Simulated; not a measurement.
The system is SiO2.

```
CELL_PARAMETERS angstrom
-2.47729 2.47729 3.65567
2.47729 -2.47729 3.65567
2.47729 2.47729 -3.65567
ATOMIC_POSITIONS crystal
Si 0.75000 0.25000 0.50000
Si 0.00000 0.00000 0.00000
O 0.87500 0.02821 0.65321
O 0.77821 0.12500 0.15321
O 0.97179 0.62500 0.84679
O 0.37500 0.22179 0.34679
```

The cell comes from a database or a generator and needn't be the stable form of this composition.

Program: an electronic-structure code. Alike in all runs: task band structure; potentials or basis built-in PAW; no spin polarisation; cell as given.

Order these runs on this cell by their band gap on the k mesh, lowest first.
A. level r2SCAN; k mesh 8 × 8 × 8; cutoff (eV) 500; smearing fixed; level r2scan; run kind scf
B. level BLYP; k mesh 8 × 8 × 8; cutoff (eV) 420; smearing fermi-dirac 0.05 eV; points for each segment of the path 14
C. level LDA; k mesh 8 × 8 × 8; cutoff (eV) 420; smearing fixed; level lda; run kind scf
D. level PBE0; k mesh 6 × 6 × 6; cutoff (eV) 420; smearing fixed; level pbe0; run kind scf
E. level HSE06; k mesh 6 × 6 × 6; cutoff (eV) 420; smearing fixed; level hse06; run kind scf

C (5.70 eV), B (5.94 eV), A (6.55 eV), E (7.71 eV), D (8.48 eV).

A k mesh can miss the band edges.

Not every run made on this cell is shown here.

Time and hardware: 5 timed runs behind this (inputs of 6 atoms) took 4.4 to 46 s of wall time each (median 19 s), on 2 threads of AMD EPYC 7R13 (Zen 3) or Arm Neoverse V2, plus one NVIDIA H100 GPU for 2 of the runs. The hosts were shared, and the program was a development build.
